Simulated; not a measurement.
**4 guesses for In2GaAs3 and where they end**

Computed with DFT PBE, scalar-relativistic, plane waves, PAW. All cells share a 420 eV cutoff and Γ-centred k meshes spaced at most about 0.3 Å⁻¹ (about 0.25 or finer for metals, 2π included). No spin polarisation in the final relaxations.

Each guess was relaxed in cell and atoms at zero pressure, within the symmetry of its start. All energies are static (0 K, no zero-point motion). Coordination counts As atoms around Ga and In (those within 1.25 times the shortest such distance or 1.15 times the sum of covalent radii; a plus sign parts nearer from farther groups; the shortest distance is added where it is long for a bond).

```tsv
guess	made from	start group	V start (Å³/atom)	end group	V end (Å³/atom)	coordination at the end	gap on mesh (eV)	E over the lowest end (meV/atom)
1	random cell	P-62m	26.5	P-62m	42.3	In 3+3 from 3.7 Å, Ga 3	0	762
2	random cell	P-6m2	27.5	P-6m2	30.2	In 3+3, Ga 6+6 from 4.2 Å	0	604
3	a Materials Project cell	I-4m2	27.7	I-4m2	27.6	In 4, Ga 4	0	0
4	random cell	R-3m	27.0	?	?	?	?	?
```

Guess 4 as it starts:

```xyz
6
Lattice="3.4714 2.0042 3.8740 -3.4714 2.0042 3.8740 0.0000 -4.0084 3.8740" Properties=species:S:1:pos:R:3 pbc="T T T"
In    0.0000    0.0000    8.2464
In    0.0000    0.0000    3.3756
Ga    0.0000    0.0000    0.0000
As    0.0000    2.0042    3.8740
As   -1.7357   -1.0021    3.8740
As    1.7357   -1.0021    3.8740
```

Task: Predict the end of this guess and its energy over the lowest end.

Result: It ends in space group R-3m (No. 166), with a = 5.754 Å, c = 16.106 Å, 25.7 Å³/atom and no gap. It lies 0.46 eV/atom over the lowest end, above guess 3 and below guess 2. Counting As atoms around Ga and In, this end has In 3, Ga 6 from 2.9 Å and the lowest (guess 3) has In 4, Ga 4.

```cif
data_structure
_symmetry_space_group_name_H-M 'R-3m:H'
_symmetry_Int_Tables_number 166
_cell_length_a 5.7536
_cell_length_b 5.7536
_cell_length_c 16.1055
_cell_angle_alpha 90.000
_cell_angle_beta 90.000
_cell_angle_gamma 120.000
_cell_volume 461.72
loop_
_atom_site_label
_atom_site_type_symbol
_atom_site_symmetry_multiplicity
_atom_site_Wyckoff_symbol
_atom_site_fract_x
_atom_site_fract_y
_atom_site_fract_z
_atom_site_occupancy
In1 In 6 c 0.00000 0.00000 0.81595 1
Ga1 Ga 3 a 0.00000 0.00000 0.00000 1
As1 As 9 e 0.50000 0.00000 0.00000 1
```

Formation energies are uncorrected and refer to the elements' standard structures at the same level.

Task: Is the lowest end bound against the elements?

Result: Yes: its formation energy is −0.26 eV/atom. A negative formation energy is needed for stability but isn't enough: competing phases decide.

No dispersion correction is applied, so the spacing and binding between layers, chains or molecules are poorly described (P-62m), and this can change margins and order among such cells. The zero gap of I-4m2 may come from the functional, which often closes small gaps. The reference form of As is held partly by dispersion forces, which this level lacks. Cells relaxed within their symmetry can be saddle points. Some structure types and database cells were kept out of the candidates from the start, so a known form may be missing.

The clear preference for guess 3 fits the octet rule: with trivalent cations and As, the compound has four valence electrons per atom, just enough to fill the bonding sp³ states of a tetrahedral network. The other ends give up this network. Density doesn't set the order, since the R-3m end is more compact than the lowest one (25.7 against 27.6 Å³/atom) yet lies 0.46 eV/atom higher. There Ga sits in the plane of its six As neighbours at a distance long for a Ga-As bond, and In has As on one side only, so closer packing probably comes at the cost of directed covalent bonds.

The missing gap of the tetrahedral end disagrees with the known semiconducting behaviour of (In,Ga)As alloys. PBE probably places the cation-s-like conduction-band edge too low, so this isn't evidence of a metal. The negative formation energy leaves open whether this ordered cell survives against separation into InAs and GaAs, whose size mismatch strains any mixed lattice.

Time and hardware: 4 of the runs behind this (PBE cell relaxation; inputs of 6 atoms) needed 2 to 4.5 min of wall time each, on one thread of Intel Xeon 6975P-C (Granite Rapids). Launch command: `dft run input.yaml --threads 1 --pin off --max-ram 2560MiB --backend cpu --events-out ev --progress --plain --runs-dir out`. The hosts were shared with other jobs. The program was a development build.
